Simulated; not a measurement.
Input and command of a calculation (plane waves; scalar-relativistic PAW potentials unless the input names others):

```yaml
crystal:
  lattice:
    - [3.9721411183, 0.0, 0.0]
    - [-1.9860705592, 3.4399751159, 0.0]
    - [0.0, 0.0, 16.2786284895]
  atoms:
    - { symbol: In, position: [0.0, 0.0, 0.584216083] }
    - { symbol: In, position: [0.0, 0.0, 0.415783917] }
    - { symbol: In, position: [0.3333333333, 0.6666666667, 0.9157800908] }
    - { symbol: In, position: [0.3333333333, 0.6666666667, 0.0842199092] }
    - { symbol: Se, position: [0.6666666667, 0.3333333333, 0.8378455367] }
    - { symbol: Se, position: [0.6666666667, 0.3333333333, 0.1621544633] }
    - { symbol: Se, position: [0.3333333333, 0.6666666667, 0.6620826112] }
    - { symbol: Se, position: [0.3333333333, 0.6666666667, 0.3379173888] }
basis:
  ecutwfc: 30
kpoints:
  mp_grid: { grid: [12, 12, 2] }
hamiltonian:
  xc: lda
scf:
  occupations: { method: gaussian, width: 0.03 }
  max_iter: 80
output:
  forces: true
  eigenvalues: true
  stress: true
```

```bash
dft run input.yaml --threads 2 --pin off --max-ram 5120MiB --backend cpu --events-out ev --progress --plain --runs-dir out
```

Abridged log:
```
Basis set: ecut = 30 eV, 81 PW (Γ)
Bands: 70, of which v1, the nominal top of the filled ones, is band 58 counted from 1 (57 counted from 0)
Symmetry: 12 space group operations
k-points: 38 of 288 (time reversal used)
SCF iter   1: F=—  HF=-39670.712605 eV  |F-HF|=—  |Δ(HF+E_count)|=         —  Δρ=1.70e0  dr2=6.76e3  ethr=1.77e-3  ⟨swp⟩=1.0  Hψ=3146  notcnv=0
SCF iter   2: F=—  HF=-33007.222281 eV  |F-HF|=—  |Δ(HF+E_count)|=    6.66e3  Δρ=1.75e-1  dr2=1.36e2  ethr=1.77e-3  ⟨swp⟩=4.4  Hψ=12545  notcnv=0  defer=66
SCF iter   3: F=—  HF=-32919.764079 eV  |F-HF|=—  |Δ(HF+E_count)|=    8.75e1  Δρ=3.53e-2  dr2=8.95e0  ethr=1.77e-3  ⟨swp⟩=2.9  Hψ=4750  notcnv=0  defer=84
SCF iter   4: F=—  HF=-32916.104422 eV  |F-HF|=—  |Δ(HF+E_count)|=    3.66e0  Δρ=1.03e-2  dr2=1.38e0  ethr=1.77e-3  ⟨swp⟩=2.4  Hψ=3843  notcnv=0  defer=74
SCF iter   5: F=—  HF=-32915.746288 eV  |F-HF|=—  |Δ(HF+E_count)|=   3.58e-1  Δρ=1.77e-3  dr2=2.46e-2  ethr=1.19e-3  ⟨swp⟩=1.9  Hψ=3329  notcnv=0  defer=79
SCF iter   6: F=—  HF=-32915.738393 eV  |F-HF|=—  |Δ(HF+E_count)|=   7.89e-3  Δρ=3.83e-4  dr2=1.88e-3  ethr=2.12e-5  ⟨swp⟩=2.3  Hψ=3487  notcnv=0  defer=89
SCF iter   7: F=—  HF=-32915.738041 eV  |F-HF|=—  |Δ(HF+E_count)|=   3.53e-4  Δρ=1.09e-4  dr2=5.79e-5  ethr=1.62e-6  ⟨swp⟩=2.1  Hψ=3208  notcnv=0  defer=89
SCF iter   8: F=—  HF=-32915.738015 eV  |F-HF|=—  |Δ(HF+E_count)|=   2.53e-5  Δρ=1.61e-5  dr2=3.68e-6  ethr=4.99e-8  ⟨swp⟩=2.2  Hψ=3606  notcnv=0  defer=105
SCF iter   9: F=—  HF=-32915.738015 eV  |F-HF|=—  |Δ(HF+E_count)|=   7.71e-7  Δρ=3.69e-6  dr2=1.09e-7  ethr=3.17e-9  ⟨swp⟩=2.2  Hψ=3399  notcnv=0  defer=104
SCF iter  10: F=-32915.738015 eV  HF=-32915.738015 eV  |F-HF|=1.78e-8  |Δ(HF+E_count)|=   2.99e-8  Δρ=9.85e-7  dr2=1.99e-8  ethr=8.62e-11  ⟨swp⟩=8.0  Hψ=8406  notcnv=0
SCF 1 converged in 10 iterations: F = -32915.738015 eV  dr2 = 1.99e-8
SCF converged after 10 iterations
Free energy (F): -32915.738015 eV
Harris-Foulkes:  -32915.738015 eV  (|F-HF|=1.78e-8)
Internal energy: -32915.736235 eV  (E = F + TS)
E sigma→0 (E₀):  -32915.737125 eV
Entropy (-TS):   -0.001779 eV (-0.222 meV/atom)
Fermi energy:    31.525907 eV
--- Forces (eV/Å), atoms counted from 1 ---
  atom   1  In     0.00000000     0.00000000   -81.87393740
  atom   2  In     0.00000000     0.00000000    81.87393740
  atom   3  In     0.00000000     0.00000000    80.01014942
  atom   4  In     0.00000000     0.00000000   -80.01014942
  atom   5  Se     0.00000000     0.00000000  -119.15822810
  atom   6  Se     0.00000000     0.00000000   119.15822810
  atom   7  Se     0.00000000     0.00000000   119.49852710
  atom   8  Se     0.00000000     0.00000000  -119.49852710
--- Stress (GPa, compression-positive) ---
    -1551.797514       0.000000       0.000000
        0.000000   -1551.797514       0.000000
        0.000000       0.000000   -1744.428702
  P = ⅓ Tr σ = -1616.0079 GPa (-16160.079 kbar)
```

**Question.** What should be changed?

**Answer.** The fault is a cutoff far too low (basis.ecutwfc: 420 → 30, the first being the value of the sound run). Setting it back cures it. The log, from which this was withheld above, says: «Warning: basis.ecutwfc = 30 eV is below the records' recommended 420 eV, and the density's cutoff is lower with it unless basis.ecutrho_ratio is high enough to keep the records' density cutoff: compare with a run at a higher cutoff» The run converged all the same, with an energy at zero smearing 1306.2 eV/atom above the reference's, pressure -1616.01 GPa, largest force 119.499 eV/Å, no gap on the mesh, so convergence alone doesn't show that an input is right. A reference run from the same start on usual settings converged with pressure -0.01 GPa, largest force 0.001 eV/Å, gap on the mesh 0.19 eV.

The run took 1.4 s on 2 threads of Intel(R) Xeon(R) 6975P-C (Granite Rapids), on a shared host, peak memory 0.35 GiB.